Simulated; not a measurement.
Crystal: NbAs2.

```xyz
6
Lattice="4.6840 -1.6980 0.0000 4.6840 1.6980 0.0000 -3.8309 0.0000 6.7933" Properties=species:S:1:pos:R:3 pbc="T T T"
Nb    4.8153    0.0000    5.4584
Nb    0.7217    0.0000    1.3349
As   -0.7112    0.0000    3.5868
As    6.2483    0.0000    3.2064
As    2.1499    0.0000    6.0569
As    3.3872    0.0000    0.7364
```

Base run:

- Program: an electronic-structure code
- Functional: PBEsol
- Potentials or basis: built-in PAW
- Cutoff: 420 eV (not typed: the program's choice for these potentials)
- k mesh: 9 × 9 × 4
- Occupations: fermi-dirac, width 0.05 eV
- Spin: no spin polarisation

Its results: band gap on the k mesh none (metal or under the smearing width); pressure -2.4 GPa; largest force 0.195 eV/Å.

Problem. The run is repeated on the same cell with these changes: functional from PBEsol to r2SCAN; cutoff from 420 eV (not typed: the program's choice for these potentials) to 500 eV (not typed: the program's choice for these potentials). What comes out?

Solution. Band gap on the k mesh none (metal or under the smearing width); pressure 1.3 GPa; largest force 0.172 eV/Å.

Caveats: the PAW data sets come from PBE, with cores solved anew for the run's functional, which leaves a small shift of forces and pressure.

Wall time of the runs with 6 atoms in the input: PBEsol band structure, 26 s; r2SCAN band structure, 55 s. They ran on 2 threads of Arm Neoverse V2. The times give a sense of scale, and aren't a controlled comparison. The hosts were shared, so the times are rough. The program was a development build.
